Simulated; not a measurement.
The system is HfTe2.

```
CELL_PARAMETERS angstrom
3.99240 0.00000 0.00000
-1.99620 3.45752 0.00000
0.00000 0.00000 7.03236
ATOMIC_POSITIONS crystal
Hf 0.00000 0.00000 0.00000
Te 0.66667 0.33333 0.75270
Te 0.33333 0.66667 0.24730
```

The cell is a database's computed one.

| Property | Result |
| --- | --- |
| Program | unnamed code |
| Task | relaxation of cell and atoms |
| Functional | PBEsol |
| Potentials or basis | built-in PAW |
| Cutoff | 420 eV (not typed: the program's choice for these potentials) |
| k mesh | 8 × 8 × 4 |
| Occupations | fermi-dirac, width 0.05 eV |
| Spin | no spin polarisation |

At the start: volume 32.36 Å³/atom.

Task: How do energy, volume and symmetry change on relaxing?

Result: It ends after 7 steps and the volume is 28.67 Å³/atom (-11.4 %); space group P-3m1 (No. 164, to 0.05 Å).

Step by step:
```csv
step,energy change (eV),largest force (eV/Å),volume (Å³)
1,0.0000,0.0091,97.07
2,-0.0460,0.1563,85.64
3,-0.0655,0.1045,87.40
4,-0.0737,0.0217,86.55
5,-0.0741,0.0006,85.90
6,-0.0741,0.0020,86.02
7,-0.0722,0.0016,86.02
```

Final structure:
```
CELL_PARAMETERS angstrom
3.88237 0.00000 0.00000
-1.94118 3.36223 0.00000
0.00000 0.00000 6.59009
ATOMIC_POSITIONS crystal
Hf 0.00000 0.00000 0.00000
Te 0.66667 0.33333 0.73036
Te 0.33333 0.66667 0.26964
```

Caveat: the plane-wave basis is chosen anew once the cell has moved, so the energies of steps on either side of that aren't comparable; this functional lacks dispersion, which binds the layers, so the pressure and a relaxed spacing across them are unreliable; the PAW data sets come from PBE, with cores solved anew for the run's functional, which leaves a small shift of forces and pressure.

The PBEsol cell relaxation behind this (3 atoms in its input) took 23 s of wall time on 2 threads of Intel Xeon at 2.7 GHz, with a peak memory of 0.49 GiB. The command was `dft run input.yaml --threads 2 --pin off --max-ram 5632MiB --backend cpu --events-out ev --progress --plain --runs-dir out`. The host was shared with other jobs. The program was a development build.
